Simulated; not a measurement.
Runs of the program on WS2. Symmetry: R3m, No. 160, trigonal system. The conventional cell has a = 3.158 Å, b = 3.158 Å, c = 18.490 Å, α = 90.00°, β = 90.00°, γ = 120.00°. Around W (site symmetry 3m) lie 6 S at 2.39 to 2.42 Å. Around S (site symmetry 3m) lie 3 W at 2.42 Å. Around S (site symmetry 3m) lie 3 W at 2.39 Å. Measurements of this composition are mostly on another form, of space group No. 194.

```csv
task,level,cell,points for each segment of the path,gap on the mesh (eV),pressure (GPa),relaxed volume (Å³/atom),largest force (eV/Å)
band structure,HSE06,as given,4,(a),0.1,-,0.65
band structure,PBE0,as given,4,2.20,0.0,-,0.66
relaxation of cell and atoms,HSE06,relaxed,-,2.19,0.0,20.98,-
relaxation of cell and atoms,PBE0,relaxed,-,2.86,0.0,(b),-
```

Alike in all rows: potentials or basis built-in PAW; no spin polarisation; k mesh 6 × 6 × 6; cutoff (eV) 420; smearing fermi-dirac 0.05 eV.

Task: Estimate the missing entries.

Result: (a) 1.54; (b) 20.95.

Caveats: spin-orbit coupling is left out, which moves the levels of the heavy elements; the PAW data sets come from PBE, with cores solved anew for the run's functional, which leaves a small shift of forces and pressure; the thresholds are loose for stress (some runs); the volume moved by over 15 % (some runs); the plane-wave basis is chosen anew once the cell has moved, so the energies of steps on either side of that aren't comparable (some runs).

A k mesh can miss the band edges, and the runs leave out spin-orbit coupling on W.

Timing: 4 timed runs behind this (inputs of 3 atoms) took 85 s to 7.1 min of wall time each, on 2 threads of AMD EPYC 7R13 (Zen 3) or Arm Neoverse V2, plus one NVIDIA H100 GPU for 3 of the runs. Among them: HSE06 band structure, 85 s on one NVIDIA H100 GPU, with 2 threads; PBE0 band structure, 7.1 min on 2 threads. This isn't a like-for-like benchmark. The hosts were shared with other jobs. The program was a development build.
